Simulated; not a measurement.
**TiC: levels along high-symmetry lines**

```xyz
2
Lattice="0.0000 2.1640 2.1640 2.1640 0.0000 2.1640 2.1640 2.1640 0.0000" Properties=species:S:1:pos:R:3 pbc="T T T"
Ti    0.0000    0.0000    0.0000
C     2.1640    2.1640    2.1640
```

Atom numbers follow the list: Ti1, C2.

The cell is COD entry 9012564, as deposited and not checked against the literature; nothing was relaxed.

Theory: DFT, r2SCAN, all-electron LAPW, scalar-relativistic.

Sampling and basis: a Γ-centred 16×16×16 k mesh, Fermi–Dirac smearing of 0.03 eV, basis error target 1 meV/atom, no spin polarisation.

Points in fractions of the reciprocal vectors of this cell: Γ (0, 0, 0), X (0.5, 0, 0.5), U (0.625, 0.25, 0.625), K (0.375, 0.375, 0.75), L (0.5, 0.5, 0.5), W (0.5, 0.25, 0.75). The path runs Γ–X–U–K–Γ–L–W–X. Energies are in eV from the Fermi level; (×n) counts levels within 4 meV of each other, which need not be degenerate by symmetry.

Task: Metal or insulator at this level of theory?

Result: No gap opens: metallic or semimetallic.

Task: Tabulate bands 10 to 14, counted from the lowest band of the run, along the path.

Result: 
| k (1/Å) | point | band 10 | band 11 | band 12 | band 13 | band 14 |
| --- | --- | --- | --- | --- | --- | --- |
| 0.00 | Γ | 0.85 | 0.85 | 0.85 | 1.68 | 1.68 |
| 0.29 |  | -0.87 | 0.19 | 0.19 | 0.57 | 1.83 |
| 0.58 |  | -2.97 | -0.34 | -0.34 | -0.10 | 2.07 |
| 0.87 |  | -4.07 | -0.82 | -0.46 | -0.46 | 2.39 |
| 1.16 |  | -4.00 | -1.34 | -0.28 | -0.28 | 2.65 |
| 1.45 | X | -3.68 | -1.53 | -0.13 | -0.13 | 2.76 |
| 1.55 |  | -3.68 | -1.69 | -0.29 | 0.00 | 2.96 |
| 1.66 |  | -3.67 | -2.07 | -0.65 | 0.30 | 3.46 |
| 1.76 |  | -3.65 | -2.56 | -1.09 | 0.69 | 3.62 |
| 1.86 |  | -3.62 | -3.10 | -1.52 | 1.13 | 3.51 |
| 1.97 | U | -3.64 | -3.56 | -1.91 | 1.61 | 3.37 |
| 2.14 |  | -3.91 | -3.45 | -2.22 | 2.04 | 3.28 |
| 2.32 |  | -4.07 | -3.31 | -2.56 | 2.62 | 3.07 |
| 2.50 |  | -4.07 | -3.31 | -2.56 | 2.62 | 3.07 |
| 2.68 |  | -3.91 | -3.45 | -2.22 | 2.04 | 3.28 |
| 2.85 | K | -3.64 | -3.56 | -1.91 | 1.61 | 3.37 |
| 3.16 |  | -4.74 | -3.24 | -2.68 | 2.81 | 2.99 |
| 3.47 |  | -4.32 | -2.71 | -2.57 | 2.13 | 3.24 |
| 3.78 |  | -2.68 | -1.95 | -1.51 | 1.48 | 2.40 |
| 4.09 |  | -0.59 | -0.43 | -0.19 | 1.02 | 1.57 |
| 4.39 | Γ | 0.85 | 0.85 | 0.85 | 1.68 | 1.68 |
| 4.65 |  | -0.23 | 0.00 | 0.00 | 1.16 | 1.16 |
| 4.90 |  | -1.97 | -1.31 | -1.31 | 1.62 | 1.62 |
| 5.15 |  | -3.78 | -2.30 | -2.30 | 2.28 | 2.28 |
| 5.40 |  | -5.35 | -2.91 | -2.91 | 2.88 | 2.88 |
| 5.65 | L | -6.11 | -3.12 | -3.12 | 3.13 | 3.13 |
| 5.86 |  | -5.93 | -3.13 | -3.04 | 3.02 | 3.12 |
| 6.06 |  | -5.43 | -3.17 | -2.83 | 2.85 | 3.06 |
| 6.27 |  | -4.70 | -3.23 | -2.63 | 2.80 | 2.92 |
| 6.47 |  | -3.89 | -3.29 | -2.65 | 2.89 | 2.90 |
| 6.68 | W | -3.32 | -3.32 | -2.92 | 2.99 | 2.99 |
| 6.82 |  | -3.49 | -3.06 | -2.72 | 2.40 | 3.40 |
| 6.97 |  | -3.60 | -2.71 | -2.15 | 1.68 | 3.63 |
| 7.11 |  | -3.65 | -2.27 | -1.36 | 0.92 | 3.73 |
| 7.26 |  | -3.68 | -1.80 | -0.54 | 0.22 | 3.12 |
| 7.40 | X | -3.68 | -1.53 | -0.13 | -0.13 | 2.76 |

The run behind this (2 atoms in its input) took 7.2 s of wall time on one thread of AMD EPYC 9R45 (Zen 5), with a peak memory of 0.52 GiB. Command: `dft run input.yaml --threads 1 --pin off --max-ram 2048MiB --backend cpu --events-out ev --progress --plain --runs-dir out`. The host was shared, so the time is rough. The program was a development build.
